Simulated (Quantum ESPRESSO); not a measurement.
Crystal: B2W.

```
W B
1.0
     3.02000    0.00000    0.00000
    -1.51000    2.61540    0.00000
     0.00000    0.00000    3.05000
W B
1 2
Direct
  0.00000 0.00000 0.00000
  0.66667 0.33333 0.50000
  0.33333 0.66667 0.50000
```

- Program: Quantum ESPRESSO 7.5
- Task: single point
- Functional: PBEsol
- Potentials or basis: GBRV 1.5 PBEsol
- Cutoff: 762 eV
- Density cutoff: 6095 eV
- k mesh: 10 × 10 × 9
- Occupations: fermi-dirac, width 0.05 eV
- Spin: no spin polarisation

On this cell: pressure 30.5 GPa; largest force under 0.003 eV/Å; band gap on the k mesh none (metal or under the smearing width).

The same run follows on a disturbed copy (atoms moved at random, drawn with an rms of 0.05 Å):

```
W B
1.0
     3.02000    0.00000    0.00000
    -1.51000    2.61540    0.00000
     0.00000    0.00000    3.05000
W B
1 2
Direct
  0.00077 0.00275 0.99415
  0.65802 0.32904 0.50565
  0.33901 0.68483 0.49488
```

Problem. What changes?

Solution. The energy (extrapolated to zero smearing) moves by +12.8 meV/atom; pressure 31.1 GPa; largest force 1.055 eV/Å; band gap on the k mesh none (metal or under the smearing width).

Forces on the atoms (eV/Å):
```
W   -0.099  0.039  0.376
B    0.176  0.954 -0.415
B   -0.077 -0.994  0.039
```

Stress tensor (GPa, compression positive):
```
26.32  0.07 -0.17
 0.07 26.28 -0.12
-0.17 -0.12 40.83
```

Caveats: the pressure on the cell as given is tens of GPa (some runs).

Of two timed runs behind this (PBEsol single point; inputs of 3 atoms), the shorter needed 16 s of wall time and the longer 62 s, on 2 MPI ranks of Arm Neoverse V1. Launch command of the longer: `OMP_NUM_THREADS=1 mpirun -n 2 pw.x -nk 2 -in pw.in > pw.out`. The hosts were shared, so the times are rough.
